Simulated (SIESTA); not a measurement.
BaPbO3:

```
Pb Ba O
1.0
    -3.01922    3.01922    4.36185
     3.01922   -3.01922    4.36185
     3.01922    3.01922   -4.36185
Pb Ba O
2 2 6
Direct
  0.50000 0.50000 0.00000
  0.00000 0.00000 0.00000
  0.75000 0.25000 0.50000
  0.25000 0.75000 0.50000
  0.25000 0.25000 0.00000
  0.75000 0.75000 0.00000
  0.29639 0.79639 0.09278
  0.79639 0.70361 0.50000
  0.20361 0.29639 0.50000
  0.70361 0.20361 0.90722
```

The cell comes from a database or a generator and needn't be the stable form of this composition.

```yaml
Program: SIESTA 5.4.2
Task: single point
Functional: PBEsol
Potentials_or_basis: PseudoDojo 0.4 standard (PBEsol files)
Basis: DZP (energy shift 0.003 Ry; two zetas on semicore shells; d shell added on Ba)
Grid_cutoff: 800 Ry
Energy_shift: 0.003 Ry
k_mesh: 6 × 6 × 6
Occupations: fermi-dirac, width 0.05 eV
Spin: no spin polarisation
```

On this cell: pressure 1.7 GPa; largest force 0.211 eV/Å; band gap on the k mesh none (metal or under the smearing width).

The same run follows on a disturbed copy (atoms moved at random, drawn with an rms of 0.05 Å):

```
CELL_PARAMETERS angstrom
-3.01922 3.01922 4.36185
3.01922 -3.01922 4.36185
3.01922 3.01922 -4.36185
ATOMIC_POSITIONS crystal
Pb 0.49000 0.49683 0.99690
Pb 0.00015 0.99983 0.00119
Ba 0.74796 0.25283 0.49859
Ba 0.24907 0.74435 0.50484
O 0.25324 0.24801 0.99502
O 0.75899 0.75198 0.00574
O 0.29430 0.78689 0.08644
O 0.79919 0.70855 0.49680
O 0.20725 0.29197 0.50511
O 0.70510 0.20734 0.90673
```

Problem. What does the disturbed cell give?

Solution. The energy (extrapolated to zero smearing) moves by +11.7 meV/atom; pressure 2.0 GPa; largest force 1.511 eV/Å; band gap on the k mesh none (metal or under the smearing width).

Forces in eV/Å, atoms in the order of the input:
```
Pb  -0.321  0.951  1.129
Pb  -0.071 -0.168  0.106
Ba  -0.050  0.120 -0.138
Ba   0.042 -0.213  0.250
O    0.029  0.153 -1.062
O   -0.034 -0.124 -0.441
O    0.764 -0.347  0.119
O   -0.037  0.286 -0.108
O   -0.193 -0.620  0.158
O   -0.130 -0.036 -0.014
```

Stress tensor (GPa, compression positive):
```
 2.04 -0.09 -0.05
-0.09  1.95 -0.02
-0.05 -0.02  2.13
```

Caveats: this set's barium file shifts pressures by up to 1 GPa against other sets; the basis of atomic orbitals isn't converged, which shifts pressures, moduli and gaps.

Of two timed runs behind this (PBEsol single point; inputs of 10 atoms), the shorter took 4.3 min of wall time and the longer 4.5 min, on one thread of Arm Neoverse V1. Launch command of the longer: `siesta < BaPbO3.fdf > BaPbO3.out 2>&1`. The hosts were shared with other jobs, which can slow a run.
